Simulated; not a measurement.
Field gradients at the nuclei of Sr$_{2}$NCl

```yaml
crystal:
  lattice:
    - [1.94430, 1.12254, 6.96590]
    - [-1.94430, 1.12254, 6.96590]
    - [0.00000, -2.24508, 6.96590]
  atoms:
    - { symbol: Sr, position: [0.23080, 0.23080, 0.23080] }
    - { symbol: Sr, position: [0.76920, 0.76920, 0.76920] }
    - { symbol: N, position: [0.50000, 0.50000, 0.50000] }
    - { symbol: Cl, position: [0.00000, 0.00000, 0.00000] }
```

Atoms are numbered in the order listed.

The cell is COD entry 1528370, as deposited and not checked against the literature; nothing was relaxed.

Levels of theory: DFT, PBEsol, all-electron PAW with datasets made for the crystal, scalar-relativistic; DFT, PBEsol, PAW with the program's default frozen-core files, scalar-relativistic.

For the crystal-made all-electron datasets (AE datasets): a Γ-centred 9×9×9 k mesh, Fermi–Dirac smearing of 0.02 eV, cutoff 260 eV (chosen by the program for this cell), no spin polarisation. PAW takes a cutoff of 420 eV at this cell (files made with PBE, cores remade for this functional). The runs share mesh, smearing and spin set-up.

Spin–orbit coupling is left out, which moves gradients at and beside heavy atoms by some per cent and at worst by a factor of two.

Vzz is the principal value of largest size of the traceless field-gradient tensor, in 10²¹ V/m², and η = (Vxx − Vyy)/Vzz with |Vzz| ≥ |Vyy| ≥ |Vxx|.

(1) Give the field gradient at each independent site.

(2) Taking Q(Sr-87) = 0.305 b, what quadrupole coupling constant follows at Sr1 from AE datasets?

(3) Taking Q(N-14) = 0.0204 b, what quadrupole coupling constant follows at N3 from AE datasets?

## Answers

(1) 
```tsv
site	site symmetry	Vzz (η), AE datasets	Vzz (η), PAW
Sr1	3m	3.10 (η = 0.00)	3.15 (η = 0.00)
N3	-3m	0.93 (η = 0.00)	0.93 (η = 0.00)
Cl4	-3m	1.60 (η = 0.00)	1.62 (η = 0.00)
```

(2) Cq = eQVzz/h = 24.180 MHz × 0.305 × (3.10) = 22.9 MHz.

(3) Cq = eQVzz/h = 24.180 MHz × 0.0204 × (0.93) = 0.459 MHz.

Of two timed runs behind this (inputs of 4 atoms), the shorter took 37 s of wall time and the longer 41 s, on one thread of Arm Neoverse V1. Launch command: `dft run input.yaml --threads 1 --pin off --max-ram 4096MiB --backend cpu --events-out ev --progress --plain --runs-dir out`. The hosts were shared, and the program was a development build.
